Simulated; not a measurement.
# Deforming AgI

```xyz
2
Lattice="0.0000 3.0335 3.0335 3.0335 0.0000 3.0335 3.0335 3.0335 0.0000" Properties=species:S:1:pos:R:3 pbc="T T T"
Ag    0.0000    0.0000    0.0000
I     3.0335    3.0335    3.0335
```

Atom numbers follow the list: Ag1, I2.

The cell is COD entry 1509386, as deposited and not checked against the literature; nothing was relaxed.

Spin–orbit coupling is left out, though it moves levels of the heavy atoms by tenths of an eV or more.

The calculation used an electronic-structure code, DFT, PBEsol, all-electron PAW with datasets made for the crystal, scalar-relativistic.

Numerical set-up: a Γ-centred 8×8×8 k mesh, Fermi–Dirac smearing of 0.02 eV, cutoff 240 eV (chosen by the program for this cell), no spin polarisation.

The unchanged cell is at -1.70 GPa.

x, y and z are the Cartesian axes of the cell as listed; fractional coordinates follow a strain, and an engineering shear is twice the off-diagonal strain component.

Vzz stands for the principal value of largest size of the field-gradient tensor, whatever its axis.

No spin–orbit coupling: at heavy atoms the gradients can be off by tens of per cent for that reason.

With equal xy, yz and zx engineering shear strains of -3 %: energy change +2 meV/atom; stress change (xx, yy, zz, yz, xz, xy) 0.01, 0.01, 0.01, 0.32, 0.32, 0.32 GPa, compression positive; Vzz in 10²¹ V/m²: Ag1 0 → 0.53 (η = 0.00), I2 0 → -5.00 (η = 0.00); gap on the k mesh 0.50 → 0.48 eV.

Question: With this change (equal xy, yz and zx engineering shear strains of -1 %), what becomes of the energy and stress and field gradients and gap?

Answer: Energy change under 1 meV/atom; stress change (xx, yy, zz, yz, xz, xy) 0.00, 0.00, 0.00, 0.11, 0.11, 0.11 GPa, compression positive; Vzz in 10²¹ V/m²: Ag1 0 → 0.18 (η = 0.00), I2 0 → -1.69 (η = 0.00); gap on the k mesh 0.50 → 0.49 eV.

Question: With this change (equal xy, yz and zx engineering shear strains of +2 %), what becomes of the energy and stress and field gradients and gap?

Answer: Energy change +1 meV/atom; stress change (xx, yy, zz, yz, xz, xy) 0.00, 0.00, 0.00, -0.22, -0.22, -0.22 GPa, compression positive; Vzz in 10²¹ V/m²: Ag1 0 → -0.36 (η = 0.00), I2 0 → 3.46 (η = 0.00); gap on the k mesh 0.50 → 0.48 eV.

With equal xy, yz and zx engineering shear strains of -2 %: energy change +1 meV/atom; stress change (xx, yy, zz, yz, xz, xy) 0.00, 0.00, 0.00, 0.21, 0.21, 0.21 GPa, compression positive; Vzz in 10²¹ V/m²: Ag1 0 → 0.35 (η = 0.00), I2 0 → -3.36 (η = 0.00); gap on the k mesh 0.50 → 0.48 eV.

Question: With this change (equal xy, yz and zx engineering shear strains of +1 %), what becomes of the energy and stress and field gradients and gap?

Answer: Energy change under 1 meV/atom; stress change (xx, yy, zz, yz, xz, xy) 0.00, 0.00, 0.00, -0.11, -0.11, -0.11 GPa, compression positive; Vzz in 10²¹ V/m²: Ag1 0 → -0.18 (η = 0.00), I2 0 → 1.72 (η = 0.00); gap on the k mesh 0.50 → 0.49 eV.

Question: With this change (equal xy, yz and zx engineering shear strains of +3 %), what becomes of the energy and stress and field gradients and gap?

Answer: Energy change +2 meV/atom; stress change (xx, yy, zz, yz, xz, xy) 0.01, 0.01, 0.01, -0.34, -0.34, -0.34 GPa, compression positive; Vzz in 10²¹ V/m²: Ag1 0 → -0.53 (η = 0.00), I2 0 → 5.22 (η = 0.00); gap on the k mesh 0.50 → 0.47 eV.

Cost: 7 timed runs behind this (inputs of 2 atoms) took 8.3 to 10 s of wall time each (median 8.5 s), on one thread of Arm Neoverse V2 or Intel Xeon Platinum 8375C (Ice Lake). Launch command: `dft run input.yaml --threads 1 --pin off --max-ram 3072MiB --backend cpu --events-out ev --progress --plain --runs-dir out`. The hosts were shared with other jobs. The program was a development build.
